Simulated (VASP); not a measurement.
The system is Ca3PN.

```
Ca P N
1.0
     4.73000    0.00000    0.00000
     0.00000    4.73000    0.00000
     0.00000    0.00000    4.73000
Ca P N
3 1 1
Direct
  0.50000 0.50000 0.00000
  0.50000 0.00000 0.50000
  0.00000 0.50000 0.50000
  0.00000 0.00000 0.00000
  0.50000 0.50000 0.50000
```

| Item | Value |
| --- | --- |
| Program | VASP 6.6.1 |
| Task | single point |
| Functional | PBE |
| Potentials or basis | VASP PAW PBE potentials, release 64 (Ca_sv, P, N) |
| Cutoff | 520 eV |
| k mesh | 6 × 6 × 6 |
| Occupations | fermi-dirac, width 0.05 eV |
| Spin | no spin polarisation |

On this cell: pressure -0.2 GPa; largest force zero by symmetry; band gap on the k mesh 0.81 eV, direct.

The same run follows on a disturbed copy (atoms moved at random, drawn with an rms of 0.05 Å):

```
Ca P N
1.0
     4.73000    0.00000    0.00000
     0.00000    4.73000    0.00000
     0.00000    0.00000    4.73000
Ca P N
3 1 1
Direct
  0.49829 0.49365 0.99362
  0.49464 0.00524 0.50077
  0.00201 0.49901 0.50441
  0.99534 0.99568 0.00378
  0.51367 0.50647 0.51524
```

Q: What does the disturbed cell give?

A: The energy moves by +10.9 meV/atom; pressure 0.0 GPa; largest force 0.666 eV/Å; band gap on the k mesh 0.83 eV, direct.

Forces on the atoms (eV/Å):
```
Ca   0.115  0.171  0.627
Ca   0.150 -0.259 -0.064
Ca   0.000  0.132 -0.094
P    0.144  0.109  0.036
N   -0.408 -0.152 -0.504
```

Stress tensor (GPa, compression positive):
```
-0.08 -0.02 -0.02
-0.02 -0.30  0.01
-0.02  0.01  0.34
```

A k mesh can miss the band edges.

Timing: of two timed runs behind this (PBE single point; inputs of 5 atoms), the shorter took 2 min of wall time and the longer 11 min, on one MPI rank of AMD EPYC 7R43 (Zen 3). Launch command: `mpirun -np 1 vasp_std > vasp.out`. The hosts were shared with other jobs, which can slow a run.
